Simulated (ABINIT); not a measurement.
# AlAs (F-43m) in ABINIT: settings compared, part 2 of 2

ABINIT 10.8.3 (patched build). Earlier steps stand in the parts before.

## (3) Band structure, LDA-VWN

run.abi

```
# Datasets: ground state, then fixed potential
ndtset 2

# Pseudopotentials
pp_dirpath "./"
pseudos "As.LDA_PW-JTH_sp.xml, Al.LDA_PW-JTH.xml"

# Structure
acell 7.5641769609 7.5641769609 7.5641769609
rprim
     0.0000000000     0.7071067812     0.7071067812
     0.7071067812     0.0000000000     0.7071067812
     0.7071067812     0.7071067812     0.0000000000
ntypat 2
znucl 33 13
natom 2
typat 1 2
xred
     0.7500000000     0.7500000000     0.7500000000
     0.0000000000     0.0000000000     0.0000000000

# Plane-wave basis
ecut 20.0
pawecutdg 40.0

# Exchange and correlation
ixc -1007

# Bands and occupations
occopt 3
tsmear 0.05 eV

# SCF cycle
nstep 100

# Output
iomode 3
prtwf 0
prteig 0
prtebands 0
enunit 1
prtden1 1

# Dataset 1
kptopt1 1
ngkpt1 8 8 8
nshiftk1 1
shiftk1 0.0 0.0 0.0
nband1 8
tolvrs1 1.0e-9

# Dataset 2: bands along G-X-W-K-G-L-U-W-L-K
iscf2 -2
getden2 1
nband2 12
nbdbuf2 2
tolwfr2 1.0e-12
kptopt2 -9
ndivsm2 6
prteig2 1
kptbounds2
     0.0000000000     0.0000000000     0.0000000000
     0.5000000000     0.0000000000     0.5000000000
     0.5000000000     0.2500000000     0.7500000000
     0.3750000000     0.3750000000     0.7500000000
     0.0000000000     0.0000000000     0.0000000000
     0.5000000000     0.5000000000     0.5000000000
     0.6250000000     0.2500000000     0.6250000000
     0.5000000000     0.2500000000     0.7500000000
     0.5000000000     0.5000000000     0.5000000000
     0.3750000000     0.3750000000     0.7500000000
```

Potentials or basis: JTH PAW LDA v2.0 sp.

Run with:

```sh
$ abinit run.abi > log 2>&1
```

run.abo:

```text
.Version 10.8.3 of ABINIT
 DATASET    1 : space group F-4 3 m (#216); Bravais cF (face-center cubic)
================================================================================
 Values of the parameters that define the memory need for DATASET  1.
     intxc =       0    ionmov =       0      iscf =      17    lmnmax =       8
     lnmax =       4     mgfft =      32  mpssoang =       2    mqgrid =    3001
     natom =       2  nloc_mem =       2    nspden =       1   nspinor =       1
    nsppol =       1      nsym =      24    n1xccc =       1    ntypat =       2
    occopt =       3   xclevel =       1
       mpw =        1325          nfft =       32768          nkpt =          29
 PAW method is used; the additional fine FFT grid is defined by:
   mgfftf=        45    nfftf =     91125
================================================================================
================================================================================

[... 1172 lines left out ...]
  10.53727   11.56511   16.24302   16.85504
 kpt# 103, nband= 12, wtk=  1.00000, kpt=  0.3750  0.3750  0.7500 (reduced coord)
  -8.14468   -3.34294   -1.58358    0.04894    4.00148    6.76708   10.01197   10.09812
  10.53442   11.72732   16.39761   17.25802

== END DATASET(S) ==============================================================
================================================================================

 -outvars: echo values of variables after computation  --------
            acell      7.5641769609E+00  7.5641769609E+00  7.5641769609E+00 Bohr
           etotal1    -8.6771975403E+00
            fcart1    -0.0000000000E+00 -0.0000000000E+00 -0.0000000000E+00
                      -0.0000000000E+00 -0.0000000000E+00 -0.0000000000E+00
            rprim      0.0000000000E+00  7.0710678120E-01  7.0710678120E-01
                       7.0710678120E-01  0.0000000000E+00  7.0710678120E-01
                       7.0710678120E-01  7.0710678120E-01  0.0000000000E+00
           strten1     3.9737946636E-05  3.9737946636E-05  3.9737946636E-05
                       0.0000000000E+00  0.0000000000E+00  0.0000000000E+00
           xangst      4.2455999972E+00  4.2455999972E+00  4.2455999972E+00
                       0.0000000000E+00  0.0000000000E+00  0.0000000000E+00
             xred      7.5000000000E-01  7.5000000000E-01  7.5000000000E-01
                       0.0000000000E+00  0.0000000000E+00  0.0000000000E+00
 Calculation completed.
```

What came out:

| Quantity | Value |
| --- | --- |
| Free energy | -236.1186 eV |
| Pressure | -1.2 GPa |
| Band gap on the k mesh | 1.34 eV, indirect (least direct gap 1.85 eV) |
| Band gap along the path | 1.34 eV, indirect (least direct gap 1.85 eV) |
| Valence electrons inside the program's atomic spheres | As 2.82; Al 0.76 |

Levels at the corners of the path, in eV from the valence-band top:
```csv
point,band 2,band 3,band 4,band 5,band 6,band 7
Γ,0.00,0.00,0.00,1.85,4.28,4.28
X,-5.45,-2.17,-2.17,1.34,2.20,10.25
W,-5.11,-3.19,-2.84,4.27,5.59,5.65
K,-5.19,-3.43,-1.80,2.15,4.92,8.16
Γ,0.00,0.00,0.00,1.85,4.28,4.28
L,-5.59,-0.82,-0.82,2.01,4.67,4.67
U,-5.19,-3.43,-1.80,2.15,4.92,8.16
W,-5.11,-3.19,-2.84,4.27,5.59,5.65
L,-5.59,-0.82,-0.82,2.01,4.67,4.67
K,-5.19,-3.43,-1.80,2.15,4.92,8.16
```

Caveat: this set keeps more shells in the core, which shifts pressures and gaps.

## (4) Equation of state, WC

run.abi

```
# Datasets: one volume each
ndtset 7
getwfk -1
scalecart1 3*0.9795861087
scalecart2 3*0.9864848297
scalecart3 3*0.9932883884
scalecart4 3*1.0000000000
scalecart5 3*1.0066227096
scalecart6 3*1.0131594038
scalecart7 3*1.0196128224

# Pseudopotentials
pp_dirpath "./"
pseudos "As.GGA_PBE-JTH.xml, Al.GGA_PBE-JTH.xml"

# Structure
acell 7.5641769609 7.5641769609 7.5641769609
rprim
     0.0000000000     0.7071067812     0.7071067812
     0.7071067812     0.0000000000     0.7071067812
     0.7071067812     0.7071067812     0.0000000000
ntypat 2
znucl 33 13
natom 2
typat 1 2
xred
     0.7500000000     0.7500000000     0.7500000000
     0.0000000000     0.0000000000     0.0000000000

# Plane-wave basis
ecut 20.0
pawecutdg 40.0

# k points
kptopt 1
ngkpt 8 8 8
nshiftk 1
shiftk 0.0 0.0 0.0

# Exchange and correlation
ixc 23

# Bands and occupations
nband 13
occopt 3
tsmear 0.05 eV

# SCF cycle
nstep 100
tolvrs 1.0e-9

# Output
iomode 3
prtwf 1
prtden 0
prteig 0
prtebands 0
enunit 2
```

Potentials or basis: JTH PAW PBE v2.0.

Run with:

```sh
$ abinit run.abi > log 2>&1
```

It converged, with:

```
Equilibrium volume                      : 22.86 Å³/atom
Bulk modulus                            : 72 GPa
Pressure derivative of the bulk modulus : 4.3
```

Energy against volume, from the lowest point:
```csv
volume (Å³/atom),energy (meV/atom)
21.314,26.46
21.768,12.58
22.221,3.93
22.675,0.00
23.128,0.32
23.582,4.48
24.035,12.07
```

Caveat: pressures at fixed basis lie under the slope of the energies; the PAW data sets were made with another functional, which shifts forces and pressure a little.

## (5) Summary

| task | level | potentials or basis | V0 of scaled cells (Å³/atom) | B0 (GPa) |
| --- | --- | --- | --- | --- |
| equation of state | PW91 | JTH PAW PBE v2.0 sp | 23.47 | 68 |
| band structure | LDA-VWN | JTH PAW LDA v2.0 sp | - | - |
| equation of state | WC | JTH PAW PBE v2.0 | 22.86 | 72 |

Alike in all rows: no spin polarisation; cell as given; k mesh 8 × 8 × 8; cutoff (eV) 544; smearing fermi-dirac 0.05 eV.

Caveats: pressures at fixed basis lie under the slope of the energies (some runs); the PAW data sets were made with another functional, which shifts forces and pressure a little (some runs); this set keeps more shells in the core, which shifts pressures and gaps (some runs).

Total energies depend on the potentials used, so only differences within one code and one set of settings carry meaning.
